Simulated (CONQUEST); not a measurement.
Runs of CONQUEST 1.3 on SrO. It takes space group Fm-3m (No. 225, cubic). Conventional cell: a = 5.133 Å, b = 5.133 Å, c = 5.133 Å, α = 90.00°, β = 90.00°, γ = 90.00°. Around Sr (site symmetry m-3m) lie 6 O at 2.57 Å. O (site symmetry m-3m) has 6 Sr at 2.57 Å as nearest neighbours. 

```tsv
task	level	potentials or basis	cell	k mesh	smearing	gap on the mesh (eV)	pressure (GPa)
density of states	LDA-VWN	PseudoDojo NC LDA, DZP, grid cutoff 100 Ha	atoms moved at random, drawn with an rms of 0.02 Å	5 × 5 × 4	methfessel-paxton of order 2 0.05 eV	3.06	-
single point	AM05	PseudoDojo NC PBEsol, DZP, multi-site functions of range 6.5 bohr, grid cutoff 150 Ha	as given	6 × 6 × 5	fermi-dirac 0.1 eV	5.54	2.1
single point	PBEint	PseudoDojo NC PBEsol, DZP, grid cutoff 150 Ha	as given	5 × 5 × 4	fermi-dirac 0.027 eV	3.15	(c)
single point	PBE	PseudoDojo NC PBE, DZP, grid cutoff 150 Ha	as given	7 × 7 × 5	fermi-dirac 0.05 eV	3.21	(a)
single point	PBE+D2	PseudoDojo NC PBEsol, DZP, grid cutoff 100 Ha	as given	5 × 5 × 4	fermi-dirac 0.027 eV	3.22	(b)
```

Alike in all rows: no spin polarisation.

Task: Fill in the values left out.

Result: (a) 4.4; (b) -0.4; (c) 1.8.

Caveats: an odd mesh through Γ misses points on the zone boundary, where band edges often lie; the basis of atomic orbitals isn't converged, which shifts pressures, moduli and gaps; the run breaks the cell's symmetry a little (some runs); the potentials were made for another functional, which shifts forces and pressure (some runs); multi-site functions contract the basis, which raises the energy a little and makes forces and stress less exact (some runs); the box holds several primitive cells, so bands are folded and the points are those of the box's own zone (some runs).

A k mesh can miss the band edges, and the runs leave out spin-orbit coupling on Sr.

Timing: 5 timed runs behind this took 50 s to 2 min of wall time each (median 77 s), on one thread of Intel Xeon Platinum 8488C (Sapphire Rapids). Among them: PBE+D2 single point, 59 s; PBEint single point, 77 s; AM05 single point, 79 s; PBE single point, 2 min. Launch command of the longest: `Conquest`. The times give a sense of scale, and aren't a controlled comparison. The hosts were shared, so the times are rough.
